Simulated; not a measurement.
## LiBiPd2O4: the gap from level to level

A database entry relaxed whole under r2SCAN at zero pressure (P4/nmm, No. 129):

```
Li Bi Pd O
1.0
     6.91016    0.00000    0.00000
     0.00000    6.91016    0.00000
     0.00000    0.00000    4.36184
Li Bi Pd O
2 2 4 8
Direct
  0.00000 0.00000 0.50000
  0.50000 0.50000 0.50000
  0.50000 0.00000 0.51080
  0.00000 0.50000 0.48920
  0.25000 0.75000 0.00000
  0.75000 0.75000 0.00000
  0.75000 0.25000 0.00000
  0.25000 0.25000 0.00000
  0.50000 0.72613 0.23822
  0.77387 0.00000 0.23822
  0.50000 0.27387 0.23822
  0.22613 0.00000 0.23822
  0.00000 0.77387 0.76178
  0.27387 0.50000 0.76178
  0.00000 0.22613 0.76178
  0.72613 0.50000 0.76178
```

Its volume is 13.02 Å³ an atom, +0.1 % against the entry's 13.00, a cell as deposited in COD (1989).

Single points on this cell with plane-wave PAW DFT (r2SCAN 500 eV, hybrids 420 eV; fermi-dirac occupations of width 0.020 eV; no moments): r2SCAN on a 4×4×6 Γ-centred mesh; r2SCAN with spin-orbit coupling on a 4×4×6 Γ-centred mesh; HSE06 on a 2×2×4 Γ-centred mesh; PBE0 on a 2×2×4 Γ-centred mesh.

Problem. What does each level give for gap and charges?

Solution. The runs give:

```json
{"level": "r2SCAN", "gap (eV), or kind": "0.60", "pressure (GPa)": "0.0", "Bader charge of Li (e)": "+0.89", "Bader charge of Bi (e)": "+1.71", "Bader charge of Pd (e)": "+0.84", "Bader charge of O (e)": "-1.07"}
{"level": "r2SCAN with spin-orbit coupling", "gap (eV), or kind": "0.60", "pressure (GPa)": "0.1", "Bader charge of Li (e)": "+0.89", "Bader charge of Bi (e)": "+1.64", "Bader charge of Pd (e)": "+0.85", "Bader charge of O (e)": "-1.06"}
{"level": "HSE06", "gap (eV), or kind": "1.67", "pressure (GPa)": "-2.0", "Bader charge of Li (e)": "+0.89", "Bader charge of Bi (e)": "+1.77", "Bader charge of Pd (e)": "+0.86", "Bader charge of O (e)": "-1.10"}
{"level": "PBE0", "gap (eV), or kind": "2.37", "pressure (GPa)": "-2.0", "Bader charge of Li (e)": "+0.89", "Bader charge of Bi (e)": "+1.78", "Bader charge of Pd (e)": "+0.87", "Bader charge of O (e)": "-1.10"}
```

Under r2SCAN the gap is 0.60 eV, over mesh and band path. HSE06 moves it by +1.07 eV and PBE0 by +1.77 eV; PBE0 keeps its exact exchange at long range, which widens the gap over HSE06's by 0.71 eV on their common mesh. Spin-orbit coupling moves the r2SCAN gap by +0.00 eV. The charge on Bi goes from +1.71 to +1.77 e under HSE06.

Caveats: the relaxation kept the start's symmetry; HSE06 is read on its mesh and at the zone's corners, PBE0 on its mesh alone; hybrid pressures are good to a few tenths of a GPa; pressure is positive in compression.

Time and hardware: 5 timed runs behind this (inputs of 16 atoms) took 39 s to 3.9 min of wall time each (median 60 s), on 6 threads of AMD EPYC 9R14 (Zen 4). Launch command: `dft run input.yaml --threads 6 --pin off --max-ram 14336MiB --backend cpu --events-out ev --progress --plain --runs-dir out`. The hosts were shared with other jobs. The program was a development build.
